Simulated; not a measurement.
# TiAl3: the effect of target pressure

The system is TiAl3.

```
Ti Al
1.0
     2.83968    0.00000    0.00000
     0.00000    4.68126    0.00000
     0.00000    0.00000    4.90074
Ti Al
1 3
Direct
  0.00000 0.50000 0.16592
  0.00000 0.00000 0.83590
  0.50000 0.00000 0.33091
  0.50000 0.50000 0.66727
```

The cell comes from a database or a generator and needn't be the stable form of this composition.

Alike in all runs:

```yaml
Program: an electronic-structure code
Task: relaxation of cell and atoms
Functional: PBEsol
Potentials_or_basis: built-in PAW
Cutoff: "420 eV (not typed: the program's choice for these potentials)"
k_mesh: 9 × 6 × 6
Occupations: fermi-dirac, width 0.05 eV
Spin: no spin polarisation
```

Each run relaxes the cell or the atoms first.

```csv
target pressure,relaxed volume (Å³/atom)
0 GPa,15.90
2 GPa,15.61
5 GPa,15.22
10 GPa,14.65
20 GPa,?
30 GPa,13.08
```

Q: What does the run with target pressure 20 GPa give?

A: Relaxed volume 13.77 Å³/atom.

Worked out: In Murnaghan's law V^(-B') rises as a straight line in P. The other rows fit best with B' = 3.7, V0 = 15.90 Å³/atom and B0 = 105 GPa, which gives 13.76 Å³/atom at 20 GPa, against the run's 13.77.

Caveats: the plane-wave basis is chosen anew once the cell has moved, so the energies of steps on either side of that aren't comparable; the PAW data sets come from PBE, with cores solved anew for the run's functional, which leaves a small shift of forces and pressure; the volume moved by over 15 % (some runs).

Run times: 6 timed runs behind this (PBEsol cell relaxation; inputs of 4 atoms) needed 15 to 26 s of wall time each (median 19 s), on 2 threads of Intel Xeon Platinum 8375C (Ice Lake). Launch command: `dft run input.yaml --threads 2 --pin off --max-ram 5632MiB --backend cpu --events-out ev --progress --plain --runs-dir out`. The hosts were shared, and the program was a development build.
